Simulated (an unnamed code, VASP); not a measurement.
**Two plane-wave programs on TiSe2**

```
Se Ti
1.0
     3.53600    0.00000    0.00000
    -1.76800    3.06227    0.00000
     0.00000    0.00000    6.00400
Se Ti
2 1
Direct
  0.66667 0.33333 0.74480
  0.33333 0.66667 0.25520
  0.00000 0.00000 0.00000
```

Alike in both runs: task single point; functional PBEsol; k mesh 9 × 9 × 5; occupations gaussian, width 0.02 eV; no spin polarisation.

|  | VASP | unnamed code |
| --- | --- | --- |
| version | VASP 6.6.1 | unnamed code |
| potentials or method | VASP PAW PBE potentials, release 64 (Se_GW, Ti_sv_GW) | unnamed-code PAW |
| plane-wave cutoff (eV) | 550 | 420 |
| valence electrons in the cell | 24 | 44 |

|  | VASP | unnamed code | unnamed code less VASP |
| --- | --- | --- | --- |
| gap on the k mesh at the Fermi level (eV) | none | none | - |
| pressure (GPa) | -2.6 | -2.3 | +0.25 |
| largest component of the traceless stress (GPa) | 0.93 | 0.92 | -0.009 |
| rms of the force components (eV/Å) | 0.039 | 0.045 | +0.0060 |

Atom by atom the forces differ by 0.006 eV/Å (rms over components). A gap of «none» marks a metal or a gap that the smearing closes. With one functional, cell and mesh, what is left measures potentials, basis and numerics. The two sets of potentials don't hold the same shells in valence.

Caveats: this functional lacks dispersion, which binds the layers, so the pressure and a relaxed spacing across them are unreliable; the PAW data sets were made with another functional, which shifts forces and pressure a little (VASP); the PAW data sets come from PBE, with cores solved anew for the run's functional, which leaves a small shift of forces and pressure (unnamed code).

Time and hardware:

|  | VASP | unnamed code |
| --- | --- | --- |
| wall time | not given | 2.5 s |
| run on | 1 core | 2 threads |
| processor | Intel Xeon Platinum 8488C (Sapphire Rapids) | Arm Neoverse V1 |
| launch command | `mpirun -np 1 vasp_std > vasp.out` | `dft run input.yaml --threads 2 --pin off --max-ram 5632MiB --backend cpu --events-out ev --progress --plain --runs-dir out` |

Each run was timed once on a shared host, so it is rough. A run may also have computed things that aren't shown. The unnamed code was a development build.
